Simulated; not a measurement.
# CsK3: what symmetry allows forces and stress to be

```
CELL_PARAMETERS angstrom
0.44375 5.92871 5.92871
5.92871 0.44375 5.92871
5.92871 5.92871 0.44375
ATOMIC_POSITIONS crystal
K 0.26098 0.26098 0.26098
K 0.76467 0.76467 0.76467
K 0.48964 0.48964 0.48964
Cs 0.98471 0.98471 0.98471
```

These are results of DFT PBE, scalar-relativistic, plane waves, PAW, not measurements.

Plane waves to 420 eV, a k mesh through Γ of 6×6×6 on the computed 4-atom cell and Gaussian smearing (0.10 eV); no spin polarisation.

This distorted cell has space group R3m, with 6 operations.

Q: Without a calculation: in which directions can each atom feel a force?

A: A force must be left unchanged by every operation that keeps its atom in place, so it lies in the space that those operations leave fixed. Atoms that the group maps onto each other feel forces of one size.
```tsv
atom	site symmetry	operations at the site	equivalent to atom	allowed force (Cartesian)
K1	3m	6	1	along (0.58, 0.58, 0.58)
K2	3m	6	2	along (0.58, 0.58, 0.58)
K3	3m	6	3	along (0.58, 0.58, 0.58)
Cs4	3m	6	4	along (0.58, 0.58, 0.58)
```

That leaves 4 independent force components of 12, tied by 1 condition that the forces sum to zero, so 3 remain. A relaxation in this cell that keeps the symmetry moves the atoms in these directions alone.

Q: And the stress tensor?

A: It must be invariant under the point group, which leaves 2 independent components: xx = yy, xx = zz, yy = zz, yz = xz, yz = xy, xz = xy.

Q: Do the computed values obey this?

A: Yes. Forces (eV/Å):
```
K1  -0.060 -0.060 -0.060
K2  -0.058 -0.058 -0.058
K3   0.030  0.030  0.030
Cs4  0.088  0.088  0.088
```

Stress (GPa, compression positive, xx yy zz yz xz xy): -0.19 -0.19 -0.19 -0.06 -0.06 -0.06. The program imposes the same operations on density, forces and stress, so this confirms the analysis and is no independent test of the calculation.

Timing: the PBE single point behind this (4 atoms in its input) took 28 s of wall time on one thread (processor not recorded). Command: `dft run input.yaml --threads 1 --pin off --max-ram 1331MiB --backend cpu --events-out ev --progress --plain --runs-dir out`. The program was a development build.
